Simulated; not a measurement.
LaN:

```
La N
1.0
     4.13622    0.00000    0.00000
    -2.06811    3.58207    0.00000
     0.00000    0.00000    5.92259
La N
2 2
Direct
  0.66667 0.33333 0.49755
  0.33333 0.66667 0.99755
  0.66667 0.33333 0.91245
  0.33333 0.66667 0.41245
```

The cell comes from a database or a generator and needn't be the stable form of this composition.

Base run:

| Property | Result |
| --- | --- |
| Program | unnamed code |
| Functional | LDA |
| Potentials or basis | built-in PAW |
| Cutoff | 420 eV |
| Density cutoff | 1680 eV |
| k mesh | 8 × 8 × 5 |
| Occupations | fermi-dirac, width 0.05 eV |
| Spin | no spin polarisation |

Its results: band gap on the k mesh 0.99 eV, indirect (least direct gap 1.47 eV); pressure -4.6 GPa; largest force 0.041 eV/Å.

**Question.** The run is repeated on the same cell with these changes: functional from LDA to r2SCAN; cutoff from 420 eV to 500 eV; density cutoff from 1680 eV to 2000 eV. What comes out?

**Answer.** Band gap on the k mesh 1.45 eV, indirect (least direct gap 1.93 eV); pressure 0.2 GPa; largest force 0.023 eV/Å.

r2SCAN gives the wider gap, since meta-GGAs in the generalised Kohn-Sham scheme recover part of the derivative discontinuity.

Caveats: spin-orbit coupling is left out, which moves the levels of the heavy elements; the PAW data sets come from PBE, with cores solved anew for the run's functional, which leaves a small shift of forces and pressure; the magnetic or orbital state may not be the lowest (some runs).

Not every run made on this cell is shown here.

Wall times with 4 atoms in the input: LDA band structure, 17 s; r2SCAN band structure, 26 s. They ran on 2 threads of Arm Neoverse V1. Launch command: `dft run input.yaml --threads 2 --pin off --max-ram 5632MiB --backend cpu --events-out ev --progress --plain --runs-dir out`. The times give a sense of scale, and aren't a controlled comparison. The hosts were shared, and the program was a development build.
